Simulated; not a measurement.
Set up this calculation, as the native input.

| Item | Value |
| --- | --- |
| Task | band structure |
| Functional | LDA |
| Potentials or basis | all-electron LAPW, scalar-relativistic |
| Cutoff | 173 eV (chosen from the basis error) |
| Basis error allowed | 0.002 eV/atom |
| k mesh | 7 × 7 × 7 |
| Occupations | fermi-dirac, width 0.05 eV |
| Spin | no spin polarisation |

The system is Zr2AlSi.

```
CELL_PARAMETERS angstrom
3.84949 0.00000 0.00000
0.00000 1.92723 5.09051
0.00000 -1.92723 5.09051
ATOMIC_POSITIONS crystal
Zr 0.50000 0.85629 0.85629
Zr 0.00000 0.14342 0.14342
Si 0.50000 0.57973 0.57973
Al 0.00000 0.42056 0.42056
```

The cell comes from a database or a generator and needn't be the stable form of this composition.

These files were run (other wordings do the same):

input.yaml

```yaml
crystal:
  lattice:
    - [3.849486, 0.0, 0.0]
    - [0.0, 1.92723, 5.090512]
    - [0.0, -1.92723, 5.090512]
  atoms:
    - { symbol: Zr, position: [0.5, 0.856287, 0.856287] }
    - { symbol: Zr, position: [0.0, 0.143421, 0.143421] }
    - { symbol: Si, position: [0.5, 0.579731, 0.579731] }
    - { symbol: Al, position: [0.0, 0.42056, 0.42056] }
kpoints:
  mp_grid: { grid: [7, 7, 7] }
  band_path:
    path:
      - [0.0, 0.0, 0.0]
      - [0.0, 0.2858330827, -0.2858330827]
      - [0.0, 0.0, -0.5]
      - [-0.5, 0.0, -0.5]
      - [-0.5, 0.2858330827, -0.2858330827]
      - [-0.5, 0.0, 0.0]
      - [0.0, 0.0, 0.0]
      - [0.0, -0.5, -0.5]
    npoints: 10
scf:
  occupations: { method: fermi_dirac, width: 0.05 }
hamiltonian:
  xc: lda
  pseudopotentials: { kind: all_electron, lapw: { basis_error: 0.002 } }
output:
  forces: true
  stress: true
  eigenvalues: true
```

Potentials or basis: all-electron LAPW, scalar-relativistic.

Launch:

```console
$ dft run input.yaml --threads 2 --pin off --max-ram 8192MiB --backend cpu --events-out ev --progress --plain --runs-dir out
```

Results of the run:

```
Pressure                : -6.0 GPa
Largest force           : 0.046 eV/Å
Band gap along the path : none (metal or under the smearing width)
```

Run time: 34 s on 2 threads of Arm Neoverse V2, on a shared host, peak memory 0.46 GiB.
